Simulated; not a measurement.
Write the native input for the program that does the following.

| Item | Value |
| --- | --- |
| Task | single point |
| Functional | PBE |
| Potentials or basis | built-in PAW |
| Cutoff | 420 eV (not typed: the program's choice for these potentials) |
| k mesh | 7 × 7 × 7 |
| Occupations | fermi-dirac, width 0.05 eV |
| Spin | collinear spin, ferromagnetic start |
| Starting moments | [4.0, 4.0, 4.0, 4.0, 0.0] μB |

The system is Mn4N.

```xyz
5
Lattice="3.8670 0.0000 0.0000 0.0000 3.8670 0.0000 0.0000 0.0000 3.8670" Properties=species:S:1:pos:R:3 pbc="T T T"
Mn    1.9335    1.9335    0.0000
Mn    1.9335    0.0000    1.9335
Mn    0.0000    1.9335    1.9335
Mn    1.9335    1.9335    1.9335
N     0.0000    0.0000    0.0000
```

The input as run:

input.yaml

```yaml
crystal:
  lattice:
    - [3.867, 0.0, 0.0]
    - [0.0, 3.867, 0.0]
    - [0.0, 0.0, 3.867]
  atoms:
    - { symbol: Mn, position: [0.5, 0.5, 0.0], spin: 4.0 }
    - { symbol: Mn, position: [0.5, 0.0, 0.5], spin: 4.0 }
    - { symbol: Mn, position: [0.0, 0.5, 0.5], spin: 4.0 }
    - { symbol: Mn, position: [0.5, 0.5, 0.5], spin: 4.0 }
    - { symbol: "N", position: [0.0, 0.0, 0.0] }
hamiltonian:
  xc: pbe
  pseudopotentials: { kind: paw }
magnetization:
  spin_polarized: true
kpoints:
  mp_grid: { grid: [7, 7, 7] }
scf:
  occupations: { method: fermi_dirac, width: 0.05 }
output:
  forces: true
  stress: true
  eigenvalues: true
  write_density: true
  write_potential: true
  elf: true
  volumetric_format: npy
```

Potentials or basis: built-in PAW.

Run with:

```bash
$ dft run input.yaml --threads 2 --pin off --max-ram 5120MiB --backend cpu --events-out ev --progress --plain --runs-dir out
```

Results of the run:

```json
{
 "Pressure": "48.4 GPa",
 "Band gap on the k mesh": "none (metal or under the smearing width)",
 "Net moment": "6.54 μB per cell",
 "Absolute moment": "7.70 μB per cell",
 "Site moments": "Mn +2.01, -0.50; N +0.06 μB"
}
```

Caveat: the pressure on the cell as given is tens of GPa; only a ferromagnetic start was run, and an antiferromagnetic order may lie lower in energy; the starting moments weren't kept.

Wall time 15 s on 2 threads of Arm Neoverse N1 (shared host), peak memory 0.46 GiB.
